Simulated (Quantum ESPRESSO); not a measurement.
**HfTc under changes of volume**

One of the cells (17.483 Å³/atom); the others are scaled copies at fixed shape and fractional positions:

```xyz
2
Lattice="3.2700 0.0000 0.0000 0.0000 3.2700 0.0000 0.0000 0.0000 3.2700" Properties=species:S:1:pos:R:3 pbc="T T T"
Hf    0.0000    0.0000    0.0000
Tc    1.6350    1.6350    1.6350
```

```yaml
Program: Quantum ESPRESSO 7.5
Functional: PBE
Potentials_or_basis: SSSP 1.3 efficiency PBE
Cutoff: 816 eV
Density_cutoff: 3265 eV
k_mesh: 8 × 8 × 8
Occupations: fermi-dirac, width 0.05 eV
Spin: no spin polarisation
```

```csv
volume (Å³/atom),energy over the lowest point (meV/atom),pressure (GPa)
16.434,34.65,12.0
16.784,13.72,7.3
17.133,2.51,3.1
17.483,0.00,-0.7
17.833,5.30,-4.2
18.182,17.71,-7.3
18.532,?,?
```

**Question.** What does the run at 18.532 Å³/atom give?

**Answer.** Energy over the lowest point 36.65 meV/atom; pressure -10.1 GPa.

Worked out: A Birch-Murnaghan fit of order 3 (a polynomial in V^(-2/3)) to the other rows has its minimum at 17.42 Å³/atom with B0 = V·E''(V) = 183 GPa and B' = 4.2. It gives 36.52 meV/atom at 18.532 Å³/atom, against the run's 36.65, and -dE/dV = -10.0 GPa, against -10.1.

Energies are extrapolated to zero smearing.

Cost: 7 timed runs behind this (PBE single point; inputs of 2 atoms) took 14 to 16 s of wall time each (median 14 s), on one thread of Arm Neoverse V1. Launch command: `OMP_NUM_THREADS=1 pw.x -in pw.in > pw.out`. The hosts were shared with other jobs, which can slow a run.
